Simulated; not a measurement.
# InRh: energy and pressure over a range of volumes

The task here is to estimate one member of a computed series from the others.

Program: an electronic-structure code. Level of theory: DFT PBE, scalar-relativistic. These are calculated values, not measurements.

**Starting point**

The structure is cubic, space group Pm-3m (No. 221). The conventional cell has a = 3.196 Å, b = 3.196 Å, c = 3.196 Å, α = 90.00°, β = 90.00°, γ = 90.00°. In (site symmetry m-3m) is surrounded by 8 Rh at 2.77 Å. Rh (site symmetry m-3m) is surrounded by 8 In at 2.77 Å.

Structure file:

```
CELL_PARAMETERS angstrom
3.19600 0.00000 0.00000
0.00000 3.19600 0.00000
0.00000 0.00000 3.19600
ATOMIC_POSITIONS crystal
In 0.50000 0.50000 0.50000
Rh 0.00000 0.00000 0.00000
```

The geometry is a database entry used as it stands. It may stem from high pressure or temperature, or be incomplete, so it serves as a test cell.

Atoms are numbered in the order of the input: In1, Rh2.

The first run:

input.yaml reads:

```yaml
crystal:
  lattice:
    - [3.1313122039, 0.0, 0.0]
    - [0.0, 3.1313122039, 0.0]
    - [0.0, 0.0, 3.1313122039]
  atoms:
    - { symbol: In, position: [0.5, 0.5, 0.5] }
    - { symbol: Rh, position: [0.0, 0.0, 0.0] }
kpoints:
  mp_grid: { grid: [10, 10, 10] }
scf:
  occupations: { method: fermi_dirac, width: 0.03 }
hamiltonian:
  xc: pbe
  pseudopotentials: { kind: all_electron, lapw: { basis_error: 0.001 } }
output:
  forces: true
  stress: true
  eigenvalues: true
```

Steps of the session up to this table: Volume × 0.9405, LAPW; Volume × 0.9405, PAW; Volume × 0.9405, crystal datasets; Volume × 0.98, LAPW; Volume × 0.98, PAW; Volume × 1.02, LAPW; Volume × 1.02, PAW; Volume × 1.06, LAPW; Volume × 1.06, PAW; Volume × 1.06, crystal datasets.

One table of the session follows, with a row left open; its other results are not shown here.

It belongs to the step «Fits». 

```
          method  volume (Å³/atom)  pressure (GPa)
            LAPW            15.351           19.38
            LAPW            15.996           10.27
            LAPW            16.323            6.40
            LAPW            16.649            2.96
            LAPW            17.302           -2.81
             PAW            15.351               ?
             PAW            15.996           10.28
             PAW            16.323            6.41
             PAW            16.649            2.96
             PAW            17.302           -2.81
crystal datasets            15.351           19.38
crystal datasets            16.323            6.40
crystal datasets            17.302           -2.81
```

Estimate the missing values for PAW, 15.351.

As computed: pressure (GPa): 19.40. In the column «pressure (GPa)» it is the highest.

Caveats from the session: Warnings in the runs' records: gradients without spin orbit, crystal datasets made.

Run times: 13 timed runs behind this (inputs of 2 atoms) took 6.4 to 44 s of wall time each (median 24 s), on one thread (processor not recorded). The program was a development build.
